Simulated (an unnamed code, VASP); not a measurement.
Given: the input of a run of the unnamed code on Co.

File input.yaml:

```yaml
crystal:
  lattice:
    - [2.5038379689, 0.0, 0.0]
    - [-1.2519189845, 2.1683872881, 0.0]
    - [0.0, 0.0, 4.0901994896]
  atoms:
    - { symbol: Co, position: [0.3333333333, 0.6666666667, 0.740139], spin: 2.0 }
    - { symbol: Co, position: [0.6666666667, 0.3333333333, 0.259861], spin: 2.0 }
hamiltonian:
  xc: pbesol
  pseudopotentials: { kind: paw }
magnetization:
  spin_polarized: true
kpoints:
  mp_grid: { grid: [12, 12, 7] }
scf:
  occupations: { method: fermi_dirac, width: 0.05 }
output:
  forces: true
  stress: true
  eigenvalues: true
```

Potentials or basis: unnamed-code PAW.

Command:

```sh
$ dft run input.yaml --threads 1 --pin off --max-ram 3584MiB --backend cpu --events-out ev --progress --plain --runs-dir out
```

Question: Set up the same calculation for VASP 6.6.1. Potentials there: VASP PAW PBE potentials, release 64 (Co).

Answer: As run (the cutoff follows the program's own potentials):

INCAR

```
PREC = Accurate
ENCUT = 520
EDIFF = 1E-6
ISMEAR = -1
SIGMA = 0.05
LREAL = False
LASPH = True
NELM = 150
ALGO = Normal
ISIF = 2
LWAVE = False
LCHARG = False
ISPIN = 2
MAGMOM = 2 2
LORBIT = 11
LMAXMIX = 4
GGA = PS
NBANDS = 20
```

Contents of KPOINTS:

```
Automatic mesh
0
Gamma
  12 12 7
```

The input POSCAR:

```
Co
1.0
    2.5038379689      0.0000000000      0.0000000000
   -1.2519189845      2.1683872881      0.0000000000
    0.0000000000      0.0000000000      4.0901994896
Co
2
Direct
    0.3333333333      0.6666666667      0.7401390000
    0.6666666667      0.3333333333      0.2598610000
```

Potentials or basis: VASP PAW PBE potentials, release 64 (Co).

The run is started by

```console
$ cat potpaw_PBE.64/Co/POTCAR > POTCAR
$ mpirun -np 1 vasp_std > vasp.out
```

Both were run:

|  | VASP | unnamed code | unnamed code less VASP |
| --- | --- | --- | --- |
| gap on the k mesh at the Fermi level (eV) | none | none | - |
| pressure (GPa) | -13.6 | -13.0 | +0.58 |
| largest component of the traceless stress (GPa) | 1.81 | 1.77 | -0.032 |
| rms of the force components (eV/Å) | 0.213 | 0.220 | +0.0074 |
| net moment per atom (μB) | 1.64 | 1.65 | +0.007 |
| size of the moment on the site where the two differ most (μB) | 1.66 | 1.72 | +0.061 |

Site moments also hang on the region over which each program counts them. Atom by atom the forces differ by 0.007 eV/Å (rms over components). A gap of «none» marks a metal or a gap that the smearing closes. The two sets of potentials don't hold the same shells in valence.

Caveats: the PAW data sets were made with another functional, which shifts forces and pressure a little (VASP); the PAW data sets come from PBE, with cores solved anew for the run's functional, which leaves a small shift of forces and pressure (unnamed code).

Time and hardware:

|  | unnamed code | VASP |
| --- | --- | --- |
| wall time | 5.6 s | not given |
| run on | 1 thread | 1 core |
| processor | Intel Xeon at 2.3 GHz | Intel Xeon Platinum 8488C (Sapphire Rapids) |
| launch command | `dft run input.yaml --threads 1 --pin off --max-ram 3584MiB --backend cpu --events-out ev --progress --plain --runs-dir out` | `mpirun -np 1 vasp_std > vasp.out` |

Each run was timed once on a shared host, so it is rough. A run may also have computed things that aren't shown. The unnamed code was a development build. These times show the scale of the cost.
